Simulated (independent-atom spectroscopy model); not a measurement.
## CsBiF₆: X-ray fluorescence

Material: CsBiF₆, density 5.04 g/cm³ (from a cell in the Crystallography Open Database). Calculated with the Sherman equation for a thick sample under monochromatic light: primary fluorescence only, ideal detector. Only a fixed set of main lines is modelled (Kα, Kβ; from Sc Lℓ, Lη, Lα, Lβ1-4,6,15, Lγ1-3; from Gd Mα and Mβ, which are rough), and Siegbahn partners within 80 eV are merged at their weighted mean. Lines under 1 keV or 0.3 % are left out.

Conditions: 22.163 keV photons, incidence 30°, take-off 60° from the surface.

```
energy (keV)  assignment  relative intensity  depth (μm)
       2.422    Bi Mα1,2                 2.7         1.7
       2.525       Bi Mβ                 1.7         1.9
       4.285    Cs Lα1,2                 1.1         2.5
       4.620      Cs Lβ1                0.79         2.9
       4.690    Cs Lβ3,4                0.58         3.0
       9.419       Bi Lℓ                 4.7         8.5
      10.731      Bi Lα2                11.2          11
      10.839      Bi Lα1               100.0          11
      11.712       Bi Lη                 2.0          12
      12.480      Bi Lβ6                 1.8          13
      12.691      Bi Lβ4                 7.8          13
      12.976   Bi Lβ2,15                27.6          14
      13.024      Bi Lβ1                82.7          14
      13.211      Bi Lβ3                 8.8          14
      15.248      Bi Lγ1                15.9          13
      15.582      Bi Lγ2                 2.0          13
      15.709      Bi Lγ3                 2.4          13
```

The depth is the 1/e sampling depth of each line in this geometry.

No peak is listed for F: its lines are not excited, lie outside the range or fall under the cut.
